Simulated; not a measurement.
**NaH with Se replacing H: Gradients around a point defect**

Defect: Se replacing H, cell charge -1, 54 atoms; a supercell of NaH (rock salt type, Fm-3m) built from a Materials Project structure (computed, not necessarily an observed phase), with the ions relaxed around the defect (PBE).

Space group Fm-3m (No. 225); a = 14.3185 Å.

```
site  Wyckoff  site symmetry       x       y       z
 Na1      32f            .3m  0.3352  0.8352  0.8352
 Na2      24e           4m.m  0.5000  0.0000  0.8180
 Na6      48h           m.m2  0.8325  0.1675  0.0000
Na27       4a           m-3m  0.0000  0.5000  0.5000
  Se       4b           m-3m  0.5000  0.0000  0.0000
 H29      48i           m.m2  0.6735  0.1735  0.0000
 H32      32f            .3m  0.8340  0.1660  0.1660
 H42      24e           4m.m  0.0000  0.5000  0.3375
```

One atom of each set is listed; the run and its k-mesh use a cell of 54 atoms with edges of 10.12, 10.12, 10.12 Å.

Level of theory: DFT, PBE, plane waves and PAW, scalar-relativistic, 420 eV cutoff, Γ-centred 3×3×3 k-points, Fermi–Dirac smearing 0.01 eV, cell charge -1.

C_Q = eQV_zz/h, which is 24.18 MHz for Q = 1 b and V_zz = 10²¹ V/m²; η = (V_xx − V_yy)/V_zz.

Moments used: Q(23Na) = 104.0 mb; Q(2H) = 2.858 mb. A dash for C_Q marks nuclei without such a moment.

Q: What gradients do the nuclei at and around the defect feel?

A: The run is not spin-polarised.

```
site  atoms alike  distance (Å)  V_zz (10²¹ V/m²)     η  C_Q (MHz)
  Se            1          0.00              0.00     –          –
 Na2            6          2.61             -1.83  0.00      -4.59
 H29           12          3.51            -0.046  0.38     -0.003
 Na1            8          4.09              0.16  0.00      0.406
 H42            6          4.83             0.062  0.00      0.004
 Na6           12          5.33             -0.27  0.01     -0.678
 H32            8          5.85            <0.005     –         ≈0
Na27            1          7.16              0.00     –          0
```

In the pure host every site is cubic and has no gradient, so all of these come from the defect and its images; values under about 0.05 can also be noise of the relaxation.

The impurity has 6 Na at 2.61 Å.

The defect repeats with the cell of 54 atoms, so it feels its images. Na6, H32 and Na27 lie about as near to a second image as to the first, so V_zz and η there (zeros too) aren't those beside a lone defect. The relaxation keeps the site symmetry m-3m of the start, so the impurity can't leave its site; a start off the site could end lower. A uniform background compensates the cell's charge.

The relaxation (5 steps) took 3.5 min of wall time (3.5 min of CPU time) and 1.4 GiB at its peak, on 1 thread of Arm Neoverse V2 (aarch64; 8 cores open to the job, memory cap 3.0 GiB, no GPU), a shared host with a load of 0.6 a core.
